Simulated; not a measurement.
**InTeBr: vacancy hop by nudged elastic band**

The input file (plane waves):

```yaml
crystal:
  lattice:
    - [14.707236, 0.0, 0.0]
    - [0.0, 7.58073, 0.0]
    - [3.485145, 0.0, 7.396559]
  atoms:
    - { symbol: Te, position: [0.3901697, 0.13102651, 0.43910229] }
    - { symbol: Te, position: [0.35980982, 0.62768501, 0.06005797] }
    - { symbol: Te, position: [0.11233344, 0.86893913, 0.56368508] }
    - { symbol: Te, position: [0.14176538, 0.36900397, 0.94041872] }
    - { symbol: In, position: [0.4282634, 0.29919883, 0.12142699] }
    - { symbol: In, position: [0.32258931, 0.80108974, 0.37596195] }
    - { symbol: In, position: [0.0744166, 0.70004603, 0.88111886] }
    - { symbol: In, position: [0.17891842, 0.20330604, 0.61574227] }
    - { symbol: Br, position: [0.38333222, 0.10113311, 0.91541127] }
    - { symbol: Br, position: [0.36695991, 0.59946398, 0.58147122] }
    - { symbol: Br, position: [0.11691126, 0.89714877, 0.07900192] }
    - { symbol: Br, position: [0.1333586, 0.39725661, 0.41639113] }
    - { symbol: Te, position: [0.88748842, 0.12950691, 0.44459943] }
    - { symbol: Te, position: [0.61033525, 0.86710567, 0.55705427] }
    - { symbol: Te, position: [0.63939364, 0.36889662, 0.94325917] }
    - { symbol: In, position: [0.9275181, 0.30005595, 0.11764639] }
    - { symbol: In, position: [0.821021, 0.80058553, 0.38261469] }
    - { symbol: In, position: [0.57399447, 0.69794109, 0.88246747] }
    - { symbol: In, position: [0.67649622, 0.19612107, 0.62160023] }
    - { symbol: Br, position: [0.88378635, 0.1019666, 0.92036026] }
    - { symbol: Br, position: [0.8654233, 0.60051091, 0.58716687] }
    - { symbol: Br, position: [0.61544961, 0.89666816, 0.085242] }
    - { symbol: Br, position: [0.63410872, 0.39570704, 0.41921345] }
kpoints:
  mp_grid: { grid: [1, 2, 2] }
magnetization:
  spin_polarized: false
scf:
  occupations: { method: fermi_dirac, width: 0.05 }
hamiltonian:
  pseudopotentials: { kind: paw }
  xc: pbe
basis:
  ecutwfc: 420
neb:
  images: 3
  relax_end_points: true
  climbing: true
  f_tol: 0.1
  max_iterations: 40
  order_check: false
  final_atoms:
    - { symbol: Te, position: [0.3901697, 0.13102651, 0.43910229] }
    - { symbol: Te, position: [0.35980982, 0.62768501, 0.06005797] }
    - { symbol: Te, position: [0.11233344, 0.86893913, 0.56368508] }
    - { symbol: Te, position: [-0.1411491, 0.63011249, 1.06337215] }
    - { symbol: In, position: [0.4282634, 0.29919883, 0.12142699] }
    - { symbol: In, position: [0.32258931, 0.80108974, 0.37596195] }
    - { symbol: In, position: [0.0744166, 0.70004603, 0.88111886] }
    - { symbol: In, position: [0.17891842, 0.20330604, 0.61574227] }
    - { symbol: Br, position: [0.38333222, 0.10113311, 0.91541127] }
    - { symbol: Br, position: [0.36695991, 0.59946398, 0.58147122] }
    - { symbol: Br, position: [0.11691126, 0.89714877, 0.07900192] }
    - { symbol: Br, position: [0.1333586, 0.39725661, 0.41639113] }
    - { symbol: Te, position: [0.88748842, 0.12950691, 0.44459943] }
    - { symbol: Te, position: [0.61033525, 0.86710567, 0.55705427] }
    - { symbol: Te, position: [0.63939364, 0.36889662, 0.94325917] }
    - { symbol: In, position: [0.9275181, 0.30005595, 0.11764639] }
    - { symbol: In, position: [0.821021, 0.80058553, 0.38261469] }
    - { symbol: In, position: [0.57399447, 0.69794109, 0.88246747] }
    - { symbol: In, position: [0.67649622, 0.19612107, 0.62160023] }
    - { symbol: Br, position: [0.88378635, 0.1019666, 0.92036026] }
    - { symbol: Br, position: [0.8654233, 0.60051091, 0.58716687] }
    - { symbol: Br, position: [0.61544961, 0.89666816, 0.085242] }
    - { symbol: Br, position: [0.63410872, 0.39570704, 0.41921345] }
```

The command:

```bash
dft run input.yaml --threads 4 --pin off --max-ram 8192MiB --backend cpu --events-out ev --progress --plain --runs-dir out
```

Origin of the cell: a database entry, scaled a little.

The cell is 2×1×1 cells of InTeBr with one Te taken out; atom 4 (Te) hops into the empty site, 4.32 Å away before the end points are relaxed. All atoms were shaken by about 0.02 Å first.

Output (shortened):

```
Warning: neb: disabling space-group detection — the band's intermediate images generally break the endpoint symmetry, so no spatial operation reduces the k-mesh or symmetrises the density, ex […]
Pseudopotentials: kind: paw
Pseudopotential: Te, paw, valence charge 16, recommended cutoff 420 eV (normal), Te.paw
Pseudopotential: In, paw, valence charge 13, recommended cutoff 420 eV (normal), In.paw
Pseudopotential: Br, paw, valence charge 7, recommended cutoff 420 eV (normal), Br.paw
Functional definition: PBE
  exchange = pbe_x(kappa = kappa, mu = beta*pi^2/3)
  correlation = pbe_c(beta = beta)
parallel-image band execution: 3 concurrent image workers
NEB image 0
Crystal: 23 atoms, lattice volume = 824.654 Å³
Basis set: ecut = 420 eV, 16149 PW (Γ), exchange–correlation on 200×108×120 points (8 copies of the dense FFT grid, shifted against one another)
[… 9 lines left out …]
Initial density: superposition of atomic densities (neutral atoms: chi_scale 0, normalization atom), corrected by the library's trained network
Functional: x = pbe(κ = 0.804, μ = 0.219515), c = pbe(β = 0.066725)
SCF iter   1: F=—  HF=-115918.692626 eV  Δρ=2.04e-3  dr2=1.60e-1  defer=41
SCF iter   2: F=—  HF=-115918.661233 eV  Δρ=1.14e-3  dr2=2.93e-2  defer=72
SCF iter   3: F=—  HF=-115918.655523 eV  Δρ=4.37e-4  dr2=5.13e-3  defer=72
[… 3 lines left out …]
SCF iter   7: F=—  HF=-115918.654973 eV  Δρ=1.59e-5  dr2=7.99e-6  defer=72
SCF iter   8: F=—  HF=-115918.654976 eV  Δρ=5.75e-6  dr2=6.50e-7  defer=72
SCF iter   9: F=-115918.654978 eV  HF=-115918.654978 eV  Δρ=2.21e-6  dr2=9.76e-8
NEB iter   1: max|band force component| = 1.357e1 eV/Å  barrier→ = 9.1739 eV  barrier← = 9.1739 eV  Δτ_max = 0.2000 Å  (49 SCF iters)
NEB iter   2: max|band force component| = 6.283e0 eV/Å  barrier→ = 4.6809 eV  barrier← = 4.6809 eV  Δτ_max = 0.2000 Å  (28 SCF iters)
NEB iter   3: max|band force component| = 2.662e0 eV/Å  barrier→ = 2.8755 eV  barrier← = 2.8755 eV  Δτ_max = 0.1964 Å  (28 SCF iters)
NEB iter   4: max|band force component| = 6.845e-1 eV/Å  barrier→ = 1.9162 eV  barrier← = 1.9162 eV  Δτ_max = 0.1976 Å  (28 SCF iters)
NEB iter   5: max|band force component| = 3.571e-1 eV/Å  barrier→ = 1.4156 eV  barrier← = 1.4157 eV  CI = image 2  Δτ_max = 0.1977 Å  (26 SCF iters)
NEB iter   6: max|band force component| = 3.614e-1 eV/Å  barrier→ = 1.2102 eV  barrier← = 1.2103 eV  CI = image 2  Δτ_max = 0.0996 Å  (25 SCF iters)
NEB iter   7: max|band force component| = 3.772e-1 eV/Å  barrier→ = 1.1370 eV  barrier← = 1.1370 eV  CI = image 2  Δτ_max = 0.1976 Å  (23 SCF iters)
NEB iter   8: max|band force component| = 4.021e-1 eV/Å  barrier→ = 1.0209 eV  barrier← = 1.0209 eV  CI = image 2  Δτ_max = 0.2000 Å  (25 SCF iters)
NEB iter   9: max|band force component| = 5.429e-1 eV/Å  barrier→ = 0.9989 eV  barrier← = 0.9989 eV  CI = image 2  Δτ_max = 0.1972 Å  (25 SCF iters)
NEB iter  10: max|band force component| = 6.043e-1 eV/Å  barrier→ = 0.9044 eV  barrier← = 0.9045 eV  CI = image 2  Δτ_max = 0.1690 Å  (25 SCF iters)
NEB iter  11: max|band force component| = 3.932e-1 eV/Å  barrier→ = 0.8144 eV  barrier← = 0.8144 eV  CI = image 2  Δτ_max = 0.1959 Å  (25 SCF iters)
NEB iter  12: max|band force component| = 9.269e-2 eV/Å  barrier→ = 0.7764 eV  barrier← = 0.7765 eV  CI = image 2  Δτ_max = 0.1946 Å  (25 SCF iters)
NEB iter  13: max|band force component| = 1.125e0 eV/Å  barrier→ = 0.7793 eV  barrier← = 0.7794 eV  CI = image 2  Δτ_max = 0.0876 Å  (9 SCF iters)
NEB iter  14: max|band force component| = 7.191e-2 eV/Å  barrier→ = 0.7582 eV  barrier← = 0.7583 eV  CI = image 2  Δτ_max = 0.0999 Å  (24 SCF iters)
NEB iter  15: max|band force component| = 1.446e-1 eV/Å  barrier→ = 0.7437 eV  barrier← = 0.7438 eV  CI = image 2  Δτ_max = 0.0997 Å  (8 SCF iters)
NEB iter  16: max|band force component| = 5.271e-2 eV/Å  barrier→ = 0.7366 eV  barrier← = 0.7366 eV  CI = image 2  Δτ_max = 0.0746 Å  (24 SCF iters)
NEB iter  17: max|band force component| = 2.407e-1 eV/Å  barrier→ = 0.7308 eV  barrier← = 0.7308 eV  CI = image 2  Δτ_max = 0.1632 Å  (8 SCF iters)
NEB iter  18: max|band force component| = 6.980e-2 eV/Å  barrier→ = 0.7266 eV  barrier← = 0.7267 eV  CI = image 2  Δτ_max = 0.0452 Å  (24 SCF iters)
NEB iter  19: max|band force component| = 9.635e-2 eV/Å  barrier→ = 0.7227 eV  barrier← = 0.7227 eV  CI = image 2  Δτ_max = 0.0514 Å  (7 SCF iters)
NEB iter  20: max|band force component| = 2.008e-1 eV/Å  barrier→ = 0.7195 eV  barrier← = 0.7195 eV  CI = image 2  Δτ_max = 0.0626 Å  (8 SCF iters)
NEB iter  21: max|band force component| = 3.701e-2 eV/Å  barrier→ = 0.7182 eV  barrier← = 0.7183 eV  CI = image 2  Δτ_max = 0.0000 Å  (23 SCF iters)
--- NEB band (5 images, 21 band iterations, 467 SCF iterations, 395 more in tests of the images' electronic states and relaxations of end points) ---
  forward barrier  = 0.718248 eV
  backward barrier = 0.718283 eV
  lagrangian_above_aufbau_ev (what the smearing adds, to first order; not taken off the barriers): saddle image -0.000022 eV, end points -0.000000 and -0.000000 eV
  climbing image's point = of an order that was not read
  energies are F+E_penalty+E_count in eV, relative to image 0
  image     s (Å)  Δ vs image 0  max|band force component| (eV/Å)
      0    0.0000      0.000000                                 —
      1    2.4831      0.387866                          3.167e-2
  *   2    4.9664      0.718248                          2.508e-2
      3    7.4080      0.219029                          3.701e-2
      4    9.8496     -0.000035                                 —
```

The converged band:

```tsv
image	path over all atoms (Å)	ΔF (eV)	Te x	y	z (Å)
0	0.00	0.000	5.35	3.33	7.07
1	2.48	0.388	4.83	3.51	6.87
2	4.97	0.718	4.04	4.51	8.24
3	7.41	0.219	2.30	4.26	8.21
4	9.85	0.000	1.63	4.25	7.73
```

Highest image (2), forces in eV/Å:

```xyz
23
Lattice="14.707 0.000 0.000 0.000 7.581 0.000 3.485 0.000 7.397" Properties=species:S:1:pos:R:3:forces:R:3 pbc="T T T" image=2
Te    7.056    1.048    3.327    0.000   -0.006    0.006
Te    5.458    4.735    0.390    0.005   -0.013   -0.002
Te    3.286    6.852    3.592   -0.009   -0.010   -0.007
Te    4.045    4.510    8.235    0.017   -0.025   -0.016
In    6.578    2.153    0.838    0.003   -0.002    0.005
In    5.924    6.105    2.853    0.022    0.003    0.003
In    2.785    5.788    6.051   -0.003    0.015    0.006
In    4.433    2.027    4.762   -0.006    0.012    0.011
Br    9.033    0.621    6.421   -0.025   -0.006   -0.005
Br    6.935    4.514    4.602   -0.002    0.003    0.002
Br    2.007    7.605   -0.008    0.011    0.001   -0.013
Br    3.158    3.012    2.459   -0.003   -0.004   -0.012
Te   14.831    0.973    3.637    0.001    0.002   -0.009
Te   11.269    6.179    3.867    0.008    0.003   -0.006
Te   12.585    2.579    6.903   -0.012   -0.001    0.011
In   14.931    1.678    0.878   -0.007    0.009    0.028
In   14.045    5.866    3.148   -0.012    0.000    0.009
In   11.436    5.147    6.509    0.002    0.010    0.000
In   12.054    1.274    4.460   -0.010   -0.002    0.006
Br   16.243    0.326    7.368    0.005    0.002   -0.003
Br   15.143    4.527    5.280    0.015    0.014   -0.019
Br    9.375    6.671    0.598   -0.003   -0.004    0.004
Br   11.072    2.844    2.681    0.002   -0.002    0.001
```

Barrier of this path: 0.72 eV forwards, 0.72 eV backwards, after 21 band iterations.

Caveats: no spin-orbit coupling, though heavy elements are present; the highest image isn't shown to be the top of the path; the k mesh is coarse if the cell is a metal; a small cell with a neutral vacancy and no spin, whose shape can make like sites unlike; the cell is held at a rescaled volume, and strain moves barriers; the hop was drawn among near neighbours and need not be the easiest path; few images and a loose tolerance, and neither the top nor the ends were tested for their order; another atom moves far along the path.

It ran for 21 min on 4 threads of Arm Neoverse V1, on a shared host, peak memory 4 GiB, from the program's own first density.
